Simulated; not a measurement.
TaRu: hydrostatic pressure series

Theory: DFT r2SCAN, scalar-relativistic, plane waves, PAW. Run with 500 eV cutoff, 14×14×14 k-mesh, Gaussian smearing of 0.10 eV, no spin polarisation.

The relaxed crystal:

```xyz
2
Lattice="3.1549 0.0000 0.0000 0.0000 3.1549 0.0000 0.0000 0.0000 3.1549" Properties=species:S:1:pos:R:3 pbc="T T T"
Ta    1.5774    1.5774    1.5774
Ru    0.0000    0.0000    0.0000
```

Cell and atoms are relaxed at each pressure within the symmetry of the start, at zero temperature, so transitions that lower the symmetry aren't seen. The k-mesh given is that at zero pressure and may differ at others. a, b and c are the lengths of the cell vectors above.

Spin–orbit coupling is left out, which can shift energies with elements as heavy as these.

Pressures computed: -3, 3, 8, 15, 30, 60 GPa.

Question: At which pressure does the cell have a = 3.102, b = 3.102 and c = 3.102 Å?

Answer: About 15 GPa, where V/V0 = 0.951.

Run times: 7 of the runs behind this (inputs of 2 atoms) took 27 to 45 s of wall time each (median 28 s), on one thread of Arm Neoverse V2 or Intel Xeon Platinum 8259CL (Skylake/Cascade Lake). Among them: r2SCAN cell relaxation, 45 s. The hosts were shared, and the program was a development build.
